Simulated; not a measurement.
**What PrMg3 must beat in the Pr–Mg system**

These are results of DFT PBE, scalar-relativistic, plane waves, PAW, and for the lanthanide a 4f-in-core norm-conserving potential, not measurements. Settings: cutoff 660 eV, Γ-centred meshes spaced at most about 0.3 Å⁻¹, and about 0.25 Å⁻¹ or finer for metals (2π included), Gaussian smearing. No spin polarisation.

The zero of energy is the elements' standard structures at the same level; no fitted shifts are applied.

These are static total energies at zero pressure.

The table holds the lowest structure computed at each composition within 0.1 eV/atom of the hull, and the phase in question; other known phases may be missing.

```
 phase                           form  source   x(Mg)  ΔE_f (eV/atom)
    Pr                        element       -  0.0000           0.000
  PrMg   caesium chloride type, Pm-3m     COD  0.5000          -0.121
 PrMg2  cubic Laves (C15) type, Fd-3m     COD  0.6667          -0.112
 PrMg3        BiF3 (D0_3) type, Fm-3m     COD  0.7500               ?
PrMg12                         I4/mmm     COD  0.9231          -0.052
    Mg                        element       -  1.0000          -0.002
```

The lowest database cell of Mg (-0.002) lies slightly below the reference, hence the non-zero entry.

Question: Below what formation energy would PrMg3 be stable against the other rows?

Answer: The lowest mixture at x = 0.7500 joins PrMg2 (x = 0.6667) and PrMg12 (x = 0.9231). The lever rule gives a share t = (0.7500 − 0.6667)/(0.9231 − 0.6667) = 0.325 of the atoms in PrMg12, so the tie line stands at -0.112 + 0.325 × (-0.052 − (-0.112)) = -0.092 eV/atom.

Question: What does the calculation give, and what follows?

Answer: The cell (BiF3 (D0_3) type, Fm-3m; a = 7.433 Å) has -0.133 eV/atom, 41 meV/atom below the line. So it is stable against the phases computed. Checks: no imaginary mode at Γ (other wave vectors untested).

The lanthanide is trivalent by construction, without f bands, f moments or other valences. The reference runs of the other elements, and any phases without the lanthanide, used 420 eV, which shifts energies against them by under 10 meV/atom. The lanthanide's reference is the lowest of its hcp, dhcp and fcc cells.
